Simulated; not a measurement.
**Li₂CN₂ at several levels of theory**

One geometry, relaxed with PBE, and single points on it; plane waves with PAW potentials, scalar-relativistic unless the row names spin-orbit coupling. No spin polarisation. Meshes are on the primitive cell of 5 atoms. Gaps are the least over mesh and band path; pressure is positive in compression. Smearing is Gaussian, 0.02 eV.

```xyz
5
Lattice="-1.8526 1.8526 4.3598 1.8526 -1.8526 4.3598 1.8526 1.8526 -4.3598" Properties=species:S:1:pos:R:3 pbc="T T T"
Li    0.0000    1.8526    2.1799
Li    1.8526    0.0000    2.1799
C     0.0000    0.0000    0.0000
N     0.0000    0.0000    1.2364
N     0.0000    0.0000    7.4832
```

```json
{"level": "PBE", "cutoff (eV)": "420", "k mesh": "10×10×10", "gap (eV)": "3.75", "pressure (GPa)": "0.0", "rough cost with bands (core-min)": "1.6"}
```

Q: What do r2SCAN, PBEsol give on the same cell?

A:
| level | cutoff (eV) | k mesh | gap (eV) | pressure (GPa) | rough cost with bands (core-min) |
| --- | --- | --- | --- | --- | --- |
| r2SCAN | 500 | 10×10×10 | 4.04 | -2.4 | 1.9 |
| PBEsol | 420 | 10×10×10 | 3.62 | -1.4 | 1.5 |

Hardware used for the timed runs behind this: one thread of Arm Neoverse V1. The hosts were shared with other jobs. The program was a development build.
